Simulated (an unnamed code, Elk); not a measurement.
## KF: levels with and without spin–orbit coupling

```yaml
crystal:
  lattice:
    - [0.00000, 2.67350, 2.67350]
    - [2.67350, 0.00000, 2.67350]
    - [2.67350, 2.67350, 0.00000]
  atoms:
    - { symbol: K, position: [0.00000, 0.00000, 0.00000] }
    - { symbol: F, position: [0.50000, 0.50000, 0.50000] }
```

Atom numbers follow the list: K1, F2.

Conventional cell: a = 5.347 Å, b = 5.347 Å, c = 5.347 Å, α = 90.00°, β = 90.00°, γ = 90.00°. K (atom 1) has 6 F at 2.67 Å as nearest neighbours. F (atom 2) has 6 K at 2.67 Å as nearest neighbours.

The cell is COD entry 9008652, as deposited and not checked against the literature; nothing was relaxed.

Levels of theory: DFT, PBE, all-electron APW+lo, Dirac cores, scalar-relativistic bands (Elk 11.2.3 with local patches); DFT, PBE, all-electron APW+lo, Dirac cores, scalar-relativistic bands with second-variational spin-orbit coupling (Elk 11.2.3 with local patches).

Settings: a Γ-centred 9×9×9 k mesh, Fermi–Dirac smearing of 0.0136 eV, R·Kmax = 8 on the mean sphere radius, lmax = 10, no spin polarisation; local orbitals for empty d or f shells were added to the species files; the unnamed code's LAPW agrees with Elk's plain run of this crystal within 0.15 eV in the gap (where the two part, Elk's levels and gaps are left out).

Levels between -4 and 3 eV, each run counted from its own valence-band top. Scalar levels are listed once for both spins; with the coupling every spinor state is counted. Levels near the edges of the range can cross them.

Q: At Γ (0.000, 0.000, 0.000) the scalar-relativistic levels are 0.00 (×3). What are they with spin–orbit coupling?

A: -0.06 (×2), 0.00 (×4).

Q: At K (0.375, 0.375, 0.750) the scalar-relativistic levels are -0.34, -0.20 (×2). What are they with spin–orbit coupling?

A: -0.36 (×2), -0.23 (×2), -0.20 (×2).

Q: At L (0.500, 0.500, 0.500) the scalar-relativistic levels are -0.79, -0.35 (×2). What are they with spin–orbit coupling?

A: -0.81 (×2), -0.39 (×2), -0.35 (×2).

Q: Without the coupling the gap is 6.17 eV, direct at Γ. And with it?

A: 6.15 eV, direct at Γ.

Wall time of the runs with 2 atoms in the input: unnamed code, 9.8 s on one thread of Arm Neoverse V1. The hosts were shared, and the unnamed code was a development build.
